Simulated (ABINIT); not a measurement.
Crystal: HgS.

```
Hg S
1.0
     0.00000    2.92585    2.92585
     2.92585    0.00000    2.92585
     2.92585    2.92585    0.00000
Hg S
1 1
Direct
  0.00000 0.00000 0.00000
  0.75000 0.75000 0.75000
```

Measurements of this composition are mostly on another form, of space group No. 152.

Base run:

```yaml
Program: ABINIT 10.8.3 (patched build)
Functional: AM05
Potentials_or_basis: JTH PAW PBE v2.0
Cutoff: 653 eV
k_mesh: 8 × 8 × 8
Occupations: fermi-dirac, width 0.05 eV
Spin: no spin polarisation
```

Its results: band gap on the k mesh none (metal or under the smearing width); pressure 1.5 GPa.

After a change of settings the same cell gave: band gap on the k mesh none (metal or under the smearing width); pressure 6.6 GPa. Which change was it?
A. functional from AM05 to PBEsol
B. functional from AM05 to PW91
C. functional from AM05 to SCAN
D. functional from AM05 to RPBE

D.

RPBE binds less tightly than AM05, so the same cell stands under more pressure.

Caveats: the PAW data sets were made with another functional, which shifts forces and pressure a little; spin-orbit coupling is left out, which moves the levels of the heavy elements.

Runs at the PBE level aren't shown here.

Time and hardware: 10 timed runs behind this (inputs of 2 atoms) took 2.9 to 11 min of wall time each (median 3.1 min), on one thread of Intel Xeon Platinum 8375C (Ice Lake). Of these: RPBE band structure, 2.9 min; AM05 band structure, 3.1 min; PBEsol band structure, 3.6 min; SCAN band structure, 9 min. Each time covers all that its run computed. The hosts were shared, so the times are rough.
